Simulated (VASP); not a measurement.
The system is HfBe2.

```
CELL_PARAMETERS angstrom
3.77950 0.00000 0.00000
-1.88975 3.27314 0.00000
0.00000 0.00000 3.16996
ATOMIC_POSITIONS crystal
Hf 0.00000 0.00000 0.00000
Be 0.66667 0.33333 0.50000
Be 0.33333 0.66667 0.50000
```

The cell comes from a database or a generator and needn't be the stable form of this composition.

| Item | Value |
| --- | --- |
| Program | VASP 6.6.1 |
| Task | single point |
| Functional | LDA |
| Potentials or basis | VASP PAW LDA potentials, release 64 (Hf, Be) |
| Cutoff | 900 eV |
| k mesh | 15 × 15 × 15 |
| Occupations | methfessel-paxton, width 0.1 eV |
| Spin | no spin polarisation |

On this cell: pressure -6.1 GPa; largest force under 0.003 eV/Å; band gap on the k mesh none (metal or under the smearing width).

The same run follows on a disturbed copy (grid = ENCUT=900 k=15x15x15 ISMEAR=1 SIGMA=0.1 PREC=Accurate EDIFF=1e-08 LREAL=False ADDGRID=False LASPH=True; atoms moved at random, drawn with an rms of 0.1 Å):

```
Hf Be
1.0
     3.77950    0.00000    0.00000
    -1.88975    3.27314    0.00000
     0.00000    0.00000    3.16996
Hf Be
1 2
Direct
  0.00126 0.98667 0.01540
  0.67466 0.30445 0.51133
  0.34377 0.64479 0.49469
```

Q: What does the disturbed cell give?

A: The energy (extrapolated to zero smearing) moves by +9.8 meV/atom; pressure -5.9 GPa; largest force 0.609 eV/Å; band gap on the k mesh none (metal or under the smearing width).

Forces on the atoms (eV/Å):
```
Hf   0.437 -0.317 -0.281
Be  -0.251  0.300 -0.030
Be  -0.186  0.017  0.311
```

Stress tensor (GPa, compression positive):
```
-5.65  0.02 -0.21
 0.02 -5.74  0.15
-0.21  0.15 -6.19
```

Of two timed runs behind this (LDA single point; inputs of 3 atoms), the shorter needed 1.9 min of wall time and the longer 12 min, on one MPI rank of Intel Xeon 6975P-C (Granite Rapids). Launch command: `mpirun -np 1 vasp_std > vasp.out`. The hosts were shared with other jobs.
